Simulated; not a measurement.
## Two runs on Mg

The cell is a database entry far from equilibrium at this level of theory, probably a faulty or high-pressure entry; it serves as a test geometry alone. The listed cell was then made from it by scaling, straining or moving an atom.

First run: DFT, PBE, PAW with the program's default frozen-core files, scalar-relativistic.

Command: `dft run input.yaml --threads 1 --pin off --max-ram 2048MiB --backend cpu --events-out ev --progress --plain --runs-dir out` The run took 3.4 s on 1 thread of Intel(R) Xeon(R) 6975P-C (Granite Rapids) (shared host), peak memory 0.46 GiB.

```yaml
crystal:
  lattice:
    - [-1.461735, 1.461735, 1.4765]
    - [1.461735, -1.461735, 1.4765]
    - [1.491265, 1.491265, -1.4765]
  atoms:
    - { symbol: Mg, position: [0.0, 0.0, 0.0] }
kpoints:
  mp_grid: { grid: [19, 19, 19] }
scf:
  occupations: { method: fermi_dirac, width: 0.03 }
hamiltonian:
  xc: pbe
  pseudopotentials: { kind: paw }
output:
  forces: true
  stress: true
  eigenvalues: true
  efg: { contact_densities: true }
```

Result: converged; pressure 62.7 GPa; no gap on the k mesh; 6 SCF iterations.

The input is then changed:

```diff
@@ -7,7 +7,8 @@
     - { symbol: Mg, position: [0.0, 0.0, 0.0] }
 kpoints:
-  mp_grid: { grid: [19, 19, 19] }
+  mp_grid: { grid: [13, 13, 13] }
 scf:
   occupations: { method: fermi_dirac, width: 0.03 }
+  convergence: { dr2_threshold: 1.0e-06 }
 hamiltonian:
   xc: pbe
```

**Question.** Predict the outcome of the changed run.

**Answer.** It converged; energy at zero smearing +4.9 meV/atom from the first run; pressure 62.6 GPa; no gap on the k mesh; 6 SCF iterations.
